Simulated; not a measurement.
CdO: changes ranked by their effect on the pressure

```xyz
2
Lattice="0.0000 2.3481 2.3481 2.3481 0.0000 2.3481 2.3481 2.3481 0.0000" Properties=species:S:1:pos:R:3 pbc="T T T"
Cd    0.0000    0.0000    0.0000
O     2.3481    2.3481    2.3481
```

Atoms are numbered in the order listed.

The geometry is COD entry 9006671, unchecked; take it as a test cell.

Computed with DFT, PBE, all-electron LAPW, scalar-relativistic.

Numerical set-up: a Γ-centred 11×11×11 k mesh, Fermi–Dirac smearing of 0.02 eV, basis error target 0.5 meV/atom, no spin polarisation.

In this reference run the pressure is 6.3 GPa (positive in compression). Each change below is made alone, on the same k mesh, with fractional coordinates held unless an atom is moved; x, y and z are the Cartesian axes.

Q: Order the changes by the shift of the pressure, most negative first.
A. volume scaled by 1.025
B. z strained by -2 % at fixed volume
C. x and y strained by -4 %, z held
D. volume scaled by 0.975

A: A (-3.6 GPa), B (+0.2 GPa), D (+4.2 GPa), C (+15.8 GPa).

Time and hardware: 5 timed runs behind this (inputs of 2 atoms) needed 9.8 to 38 s of wall time each (median 17 s), on one thread of AMD EPYC 7R43 (Zen 3), where recorded. Some hosts were shared with other jobs. The program was a development build.
